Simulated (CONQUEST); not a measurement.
Runs of CONQUEST 1.3 on Al2Os. Symmetry: I4/mmm, No. 139, tetragonal system. The conventional cell has a = 3.155 Å, b = 3.155 Å, c = 8.303 Å, α = 90.00°, β = 90.00°, γ = 90.00°. Around Os (site symmetry 4/mmm) lie 10 Al at 2.60 to 2.81 Å. Around Al (site symmetry 4mm) lie 5 Os at 2.60 to 2.81 Å and 5 Al at 2.67 to 2.68 Å. The cell comes from a database or a generator and needn't be the stable form of this composition.

```tsv
task	level	potentials or basis	cell	k mesh	smearing	other keys	gap on the mesh (eV)	pressure (GPa)	largest force (eV/Å)
density of states	LDA	PseudoDojo NC LDA, SZ, grid cutoff 100 Ha	as given	6 × 6 × 3	fermi-dirac 0.05 eV	-	0.63	-	-
density of states	LDA-PZ	PseudoDojo NC LDA, SZP, grid cutoff 80 Ha	atoms moved at random, drawn with an rms of 0.15 Å	6 × 6 × 3	fermi-dirac 0.1 eV	-	0.50	-	-
single point	SOGGA	PseudoDojo NC PBEsol, SZP, multi-site functions of range 6.5 bohr, grid cutoff 120 Ha	edges of the box strained at random at fixed volume	6 × 5 × 2	fermi-dirac 0.05 eV	-	0.21	7.1	0.42
density of states	PBEsol	PseudoDojo NC PBEsol, DZP, grid cutoff 120 Ha	atoms moved at random, drawn with an rms of 0.02 Å	8 × 8 × 4	fermi-dirac 0.01 eV	General.NeutralAtom = F; SC.MaxPulay = 8	0.42	-	-
single point	PBE	PseudoDojo NC PBE, DZP, grid cutoff 120 Ha	as given	8 × 8 × 4	fermi-dirac 0.05 eV	-	(a)	5.6	0.25
```

Alike in all rows: no spin polarisation.

Problem. Estimate the missing entries.

Solution. (a) 0.46.

Caveats: spin-orbit coupling is left out, which moves the levels of the heavy elements; the basis of atomic orbitals isn't converged, which shifts pressures, moduli and gaps; the atomic basis is small (some runs); an odd mesh through Γ misses points on the zone boundary, where band edges often lie (some runs); the box holds several primitive cells, so bands are folded and the points are those of the box's own zone (some runs); the potentials were made for another functional, which shifts forces and pressure (some runs); multi-site functions contract the basis, which raises the energy a little and makes forces and stress less exact (some runs).

A k mesh can miss the band edges, and the runs leave out spin-orbit coupling on Os.

Time and hardware: 5 timed runs behind this took 15 s to 3.9 min of wall time each (median 60 s), on one thread of various AMD EPYC and Intel Xeon processors. Of these: SOGGA single point, 60 s; PBE single point, 3.9 min. Launch command of the longest: `Conquest`. This isn't a like-for-like benchmark. The hosts were shared with other jobs, which can slow a run.
